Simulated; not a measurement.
# CaC2: course of a relaxation

These are results of DFT r2SCAN, scalar-relativistic, plane waves, PAW, not measurements. Settings: 500 eV cutoff, 6×6×4 k-mesh, Gaussian smearing of 0.02 eV, no spin polarisation.

What was changed: uniaxial strain along a, with b, c and atoms relaxed: +1.5 %.

Input:

```yaml
crystal:
  lattice:
    - [3.8349312139, 0.0, 0.0]
    - [0.0, 4.8527071256, 0.0]
    - [0.0, 0.0, 5.309850317]
  atoms:
    - { symbol: Ca, position: [0.0, 0.0, 0.0] }
    - { symbol: Ca, position: [0.5, 0.5, 0.5] }
    - { symbol: C, position: [0.0, 0.8718310195, 0.5] }
    - { symbol: C, position: [0.0, 0.1281689805, 0.5] }
    - { symbol: C, position: [0.5, 0.3718310195, 0.0] }
    - { symbol: C, position: [0.5, 0.6281689805, 0.0] }
basis:
  ecutwfc: 500
kpoints:
  mp_grid: { grid: [6, 6, 4] }
hamiltonian:
  xc: r2scan
scf:
  occupations: { method: gaussian, width: 0.02 }
output:
  forces: true
  stress: true
  eigenvalues: true
relax:
  adjacent_minimum: "off"
  f_tol: 0.008
  max_steps: 40
  cell: { stress_tol: 0.05, fix: [a, angles] }
```

F is the free energy. Steps run on the plane waves of an earlier cell, but the last one, and at times one on the way, on a freshly chosen basis, so a repeated geometry can differ a little in energy. The held parts of the cell keep their stress, so P needn't end at zero.

Steps:

| step | F − F(1) (eV) | largest force component (eV/Å) | V (Å³/atom) | P (GPa) |
| --- | --- | --- | --- | --- |
| 1 | 0.0000 | 0.433 | 16.469 | 0.13 |
| 2 | -0.0024 | 0.046 | 16.480 | -0.33 |
| 3 | -0.0025 | 0.002 | 16.505 | -0.49 |
| 4 | -0.0025 | 0.000 | 16.495 | -0.45 |
| 5 | -0.0025 | 0.000 | 16.495 | -0.45 |

Relaxed structure:

```cif
data_structure
_symmetry_space_group_name_H-M 'P 1'
_symmetry_Int_Tables_number 1
_cell_length_a 3.8349
_cell_length_b 4.8475
_cell_length_c 5.3238
_cell_angle_alpha 90.000
_cell_angle_beta 90.000
_cell_angle_gamma 90.000
_cell_volume 98.97
loop_
_atom_site_label
_atom_site_type_symbol
_atom_site_fract_x
_atom_site_fract_y
_atom_site_fract_z
_atom_site_occupancy
Ca1 Ca 0.00000 0.00000 0.00000 1
Ca2 Ca 0.50000 0.50000 0.50000 1
C1 C 0.00000 0.87116 0.50000 1
C2 C 0.00000 0.12884 0.50000 1
C3 C 0.50000 0.37116 0.00000 1
C4 C 0.50000 0.62884 0.00000 1
```

The structure is orthorhombic, space group Immm (No. 71). Conventional cell: a = 3.835 Å, b = 4.848 Å, c = 5.324 Å, α = 90.00°, β = 90.00°, γ = 90.00°. Ca (site symmetry mmm) has 8 C at 2.63 to 2.73 Å as nearest neighbours. C (site symmetry m2m) is surrounded by 1 C at 1.25 Å.

The run converged. The run took roughly 2.4 core-minutes.